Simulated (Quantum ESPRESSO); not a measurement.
An input for Quantum ESPRESSO 7.5 (LaC2):

pw.in

```
&CONTROL
  calculation = 'vc-relax'
  prefix = 'pwscf'
  outdir = './tmp'
  pseudo_dir = './pseudo'
  tprnfor = .true.
  tstress = .true.
  disk_io = 'low'
  nstep = 40
  forc_conv_thr = 0.0004
  etot_conv_thr = 1d-05
/
&SYSTEM
  ibrav = 0
  nat = 3
  ntyp = 2
  ecutwfc = 110
  nbnd = 16
  occupations = 'smearing'
  smearing = 'fd'
  degauss = 0.00367493
  vdw_corr = 'mbd'
/
&ELECTRONS
  conv_thr = 6d-10
  electron_maxstep = 120
  mixing_beta = 0.5
/
&IONS
  ion_dynamics = 'bfgs'
/
&CELL
  cell_dynamics = 'bfgs'
  press = 0
  press_conv_thr = 0.3
/
ATOMIC_SPECIES
La   138.9055 La.upf
C     12.0110 C.upf
CELL_PARAMETERS angstrom
  -1.9670000000    1.9670000000    3.2860000000
   1.9670000000   -1.9670000000    3.2860000000
   1.9670000000    1.9670000000   -3.2860000000
ATOMIC_POSITIONS angstrom
La     0.0000000000    0.0000000000    0.0000000000
C      0.0000000000    0.0000000000    3.9234840000
C      0.0000000000    0.0000000000    2.6485160000
K_POINTS automatic
10 10 10 0 0 0
```

Potentials or basis: PseudoDojo 0.4.1 SR PBE standard.

Run with:

```sh
$ OMP_NUM_THREADS=1 pw.x -in pw.in > pw.out
```

**Question.** How does this run end?

**Answer.** The run stopped without a result. It printed:

pw.out:

```text
This program is part of the open-source Quantum ESPRESSO suite
     for quantum simulation of materials; please cite
         "P. Giannozzi et al., J. Phys.:Condens. Matter 21 395502 (2009);
         "P. Giannozzi et al., J. Phys.:Condens. Matter 29 465901 (2017);
         "P. Giannozzi et al., J. Chem. Phys. 152 154105 (2020);
     in publications or presentations arising from this work. More details at

     Message from routine setup:
     using ibrav=0 with symmetry is DISCOURAGED, use correct ibrav instead

[... 95 lines left out ...]
     Determining intial radial grid cutoff...
     An acceptable radial grid cutoff was determined by retaining 1169 of 1812 radial grid points.
     The magnitude of the atomic pseudo-density at the radial grid cutoff is  9.882053E-07.
     Using this radial grid cutoff value of        11.680000000000000 au:
     The free atom volume computed with this cutoff is       350.490847874923929 bohr^3 with an error of  0.985%.
     Linear grid spacing was computed as:         0.012680000000000 bohr.

 %%%%%%%%%%%%%%%%%%%%%%%%%%%%%%%%%%%%%%%%%%%%%%%%%%%%%%%%%%%%%%%%%%%%%%%%%%%%%%
     Error in routine tsvdw (1):
     Reference free atom parameters not available for requested atom type...
 %%%%%%%%%%%%%%%%%%%%%%%%%%%%%%%%%%%%%%%%%%%%%%%%%%%%%%%%%%%%%%%%%%%%%%%%%%%%%%

     stopping ...
```

Time and hardware: the Quantum ESPRESSO run behind this (3 atoms in its input) lasted 0.06 s of wall time on one thread of Intel Xeon 6985P-C (Granite Rapids). The host was shared with other jobs, which can slow a run.
